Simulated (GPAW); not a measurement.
Crystal: Cu.

```
Cu
1.0
    -1.44279    1.44279    1.37608
     1.44279   -1.44279    1.37608
     1.44279    1.44279   -1.37608
Cu
1
Direct
  0.00000 0.00000 0.00000
```

This isn't the form of Cu at room conditions, which is fcc.

| Item | Value |
| --- | --- |
| Program | GPAW 26.7.0 |
| Task | relaxation of cell and atoms |
| Functional | PBEsol |
| Dispersion | D3 |
| Potentials or basis | PAW data sets generated in the run's folder for this functional |
| Cutoff | 600 eV |
| Basis | pw |
| k mesh | 13 × 13 × 13 |
| Occupations | fermi-dirac, width 0.05 eV |
| Spin | no spin polarisation |

At the start: pressure -7.0 GPa; volume 11.46 Å³/atom.

Where does the relaxation end?

Over 4 steps the energy falls by 10.3 meV/atom and the volume is 10.98 Å³/atom (-4.2 %); space group I4/mmm (No. 139, to 0.05 Å).

The path:
```
step  energy change (eV)  largest force (eV/Å)  pressure (GPa)  volume (Å³)
   1              0.0000                0.0000           -6.97        11.46
   2             -0.0078                0.0000           -3.69        11.22
   3             -0.0102                0.0000            0.30        10.96
   4             -0.0103                0.0000           -0.01        10.98
```

Final structure:
```xyz
1
Lattice="-1.4229 1.4229 1.3558 1.4229 -1.4229 1.3558 1.4229 1.4229 -1.3558" Properties=species:S:1:pos:R:3 pbc="T T T"
Cu    0.0000    0.0000    0.0000
```

Caveat: with this Cu data set, volumes or pressures lay over 1.5 % or 2 GPa off other programs in two to four cells of ten; the real-space grid changes only in steps as the cell moves; pairwise dispersion overbinds metals, which lowers pressure and volume.

Time and hardware: the PBEsol+D3 cell relaxation behind this took 95 s on one thread of Intel Xeon Platinum 8259CL (Skylake/Cascade Lake). The host was shared with other jobs.
